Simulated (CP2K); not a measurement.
Runs of CP2K 2026.2 on MnS. The structure is cubic, space group F-43m (No. 216). The conventional cell has a = 4.947 Å, b = 4.947 Å, c = 4.947 Å, α = 90.00°, β = 90.00°, γ = 90.00°. Around Mn (site symmetry -43m) lie 4 S at 2.14 Å. Around S (site symmetry -43m) lie 4 Mn at 2.14 Å. The cell is a database's computed one.

| task | level | potentials or basis | cell | smearing | EPS_DEFAULT | NGRIDS | points a segment of the path (NPOINTS) | bands added on the path | pressure (GPa) | moment (μB) |
| --- | --- | --- | --- | --- | --- | --- | --- | --- | --- | --- |
| single point | PBE | GTH_POTENTIALS Mn GTH-PBE-q15; POTENTIAL_UZH S GTH-PBE-q6; TZVP-MOLOPT-SR-GTH, TZVP-MOLOPT-PBE-GTH basis | atoms moved at random, drawn with an rms of 0.05 Å | fermi-dirac 0.05 eV | 1.0E-10 | 5 | - | - | 4.7 | 0.27 |
| single point | PBE | GTH_POTENTIALS Mn GTH-PBE-q15; POTENTIAL_UZH S GTH-PBE-q6; TZVP-MOLOPT-SR-GTH, TZVP-MOLOPT-PBE-GTH basis | as given | fermi-dirac 0.05 eV | 1.0E-10 | 4 | - | - | 3.7 | 0.26 |
| band structure | PBEsol | GTH_POTENTIALS Mn GTH-PBE-q15; POTENTIAL_UZH S GTH-PBE-q6; TZVP-MOLOPT-SR-GTH, TZVP-MOLOPT-PBE-GTH basis | as given | fermi-dirac 0.01 eV | 1.0E-10 | 4 | 6 | 2 | (a) | 0.29 |
| band structure | LDA | GTH_POTENTIALS Mn GTH-PADE-q15, S GTH-PADE-q6; TZVP-MOLOPT-SR-GTH, TZVP-MOLOPT-PBE-GTH basis | as given | fermi-dirac 0.05 eV | 1.0E-9 | 4 | 10 | 2 | -6.8 | 0.27 |

Alike in all rows: spin collinear, ferromagnetic start; k mesh 9 × 9 × 9.

Question: Estimate the missing entries.

Answer: (a) -1.8.

Caveats: the basis of atomic orbitals isn't converged, which shifts pressures, moduli and gaps; the potentials were made for another functional, which shifts forces and pressure (some runs).

Wall times with 2 atoms in the input: LDA band structure, 2.2 min on one thread of Arm Neoverse V2; PBE single point (2 runs), 3.6 to 8.3 min each on 2 threads of Arm Neoverse V1; PBEsol band structure, 7.3 min on one thread of Arm Neoverse V2. Launch command of the longest: `OMP_NUM_THREADS=2 cp2k.psmp -i mns_scf.inp -o mns_scf.out`. Each time covers all that its run computed. The hosts were shared with other jobs, which can slow a run.
